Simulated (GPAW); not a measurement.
Runs of GPAW 26.7.0 on TePt. The cell holds a slab with vacuum, 8 atoms: a = 3.963 Å, b = 3.963 Å, c = 25.578 Å, α = 90.00°, β = 90.00°, γ = 120.00°. 

```csv
task,level,potentials or basis,cell,series job,gap on the mesh (eV),work function (eV)
relaxation of the atoms,vdW-DF-cx,"GPAW PAW data sets (gpaw-data 1.2.1), pw","atoms relaxed from: the (0 0 1) slab of TePt, cut from the database cell, not relaxed",-,none,4.67
relaxation of the atoms,PBE,"GPAW PAW data sets (gpaw-data 1.2.1), pw","atoms relaxed from: the (0 0 1) slab of TePt, cut from the database cell, not relaxed",-,none,4.45
relaxation of the atoms,PBEsol,"PAW data sets generated in the run's folder for this functional, pw","atoms relaxed from: the (0 0 1) slab of TePt, cut from the database cell, not relaxed",-,none,4.53
relaxation of the atoms,RPBE,"the program's PAW data sets (release 1.2.1) made for this functional, pw","atoms relaxed from: the (0 0 1) slab of TePt, cut from the database cell, not relaxed",-,none,(b)
relaxation of the atoms,LDA,"the program's PAW data sets (release 1.2.1) made for this functional, pw","atoms relaxed from: the (0 0 1) slab of TePt, cut from the database cell, not relaxed",-,none,(a)
```

Alike in all rows: no spin polarisation; k mesh 5 × 5 × 1; cutoff (eV) 450; smearing fermi-dirac 0.05 eV; the mesh is coarse, so values aren't converged.

Task: Estimate the missing entries.

Result: (a) 4.74; (b) 4.33.

Caveats: all runs use coarse meshes; the real-space grid changes only in steps as the cell moves; without dispersion, layers of such crystals drift apart on relaxing, which shifts levels and gaps (some runs).

A k mesh can miss the band edges, and the runs leave out spin-orbit coupling on Pt, Te.

A gap of «none» marks a metal or a gap under the smearing width.

Wall-clock times with 8 atoms in the input: PBEsol relaxation, 5.1 min; vdW-DF-cx relaxation, 6.6 min; LDA relaxation, 14 min; PBE relaxation, 16 min; RPBE relaxation, 19 min. They ran on one thread of Arm Neoverse V2. This isn't a like-for-like benchmark. The hosts were shared, so the times are rough.
